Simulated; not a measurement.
TiSeS:

```
Se Ti S
1.0
     3.48827    0.00000    0.00000
    -1.74413    3.02093    0.00000
     0.00000    0.00000    6.18189
Se Ti S
1 1 1
Direct
  0.66667 0.33333 0.24321
  0.33333 0.66667 0.98598
  0.00000 0.00000 0.77081
```

The cell comes from a database or a generator and needn't be the stable form of this composition.

Base run:

* Program: an electronic-structure code
* Functional: LDA
* Potentials or basis: built-in PAW
* Cutoff: 420 eV
* Density cutoff: 1680 eV
* k mesh: 9 × 9 × 5
* Occupations: fermi-dirac, width 0.05 eV
* Spin: no spin polarisation

Its results: band gap on the k mesh none (metal or under the smearing width); pressure -5.2 GPa; largest force 0.320 eV/Å.

Task: The run is repeated on the same cell with these changes: functional from LDA to r2SCAN; cutoff from 420 eV to 500 eV; density cutoff from 1680 eV to 2000 eV. What comes out?

Result: Band gap on the k mesh none (metal or under the smearing width); pressure 0.0 GPa; largest force 0.023 eV/Å.

Caveats: the PAW data sets come from PBE, with cores solved anew for the run's functional, which leaves a small shift of forces and pressure.

Not every run made on this cell is shown here.

Wall-clock times with 3 atoms in the input: LDA band structure, 28 s; r2SCAN band structure, 42 s. They ran on 2 threads of AMD EPYC (Zen 3). Each time covers all that its run computed. The hosts were shared with other jobs. The program was a development build.
